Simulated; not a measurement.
YbNi2:

```
Yb Ni
1.0
     0.00000    3.54950    3.54950
     3.54950    0.00000    3.54950
     3.54950    3.54950    0.00000
Yb Ni
2 4
Direct
  0.75000 0.75000 0.75000
  0.50000 0.50000 0.50000
  0.12500 0.62500 0.12500
  0.12500 0.12500 0.62500
  0.62500 0.12500 0.12500
  0.12500 0.12500 0.12500
```

Base run:

```yaml
Program: an electronic-structure code
Functional: PBE
Potentials_or_basis: built-in PAW
Cutoff: "420 eV (not typed: the program's choice for these potentials)"
k_mesh: 6 × 6 × 6
Occupations: fermi-dirac, width 0.05 eV
Spin: collinear spin, ferromagnetic start
Starting_moments: "[1.0, 1.0, 1.0, 1.0, 1.0, 1.0] μB"
Fixed_moment: 6 μB
```

Its results: pressure 7.4 GPa; site moments Yb +0.69; Ni +0.96 μB.

Question: The run is repeated on the same cell with these changes: fixed moment from 6 μB to 12 μB; moments at the start from [1.0, 1.0, 1.0, 1.0, 1.0, 1.0] to [2.0, 2.0, 2.0, 2.0, 2.0, 2.0]. What comes out?

Answer: Pressure 16.4 GPa; site moments Yb +1.58; Ni +1.59 μB.

Caveats: the total moment is fixed, so each spin has its own Fermi level; the thresholds are loose for stress.

Time and hardware: of two timed runs behind this (PBE single point; inputs of 6 atoms), the shorter took 20 s of wall time and the longer 26 s, on 2 threads of Arm Neoverse V1. The hosts were shared, so the times are rough. The program was a development build.
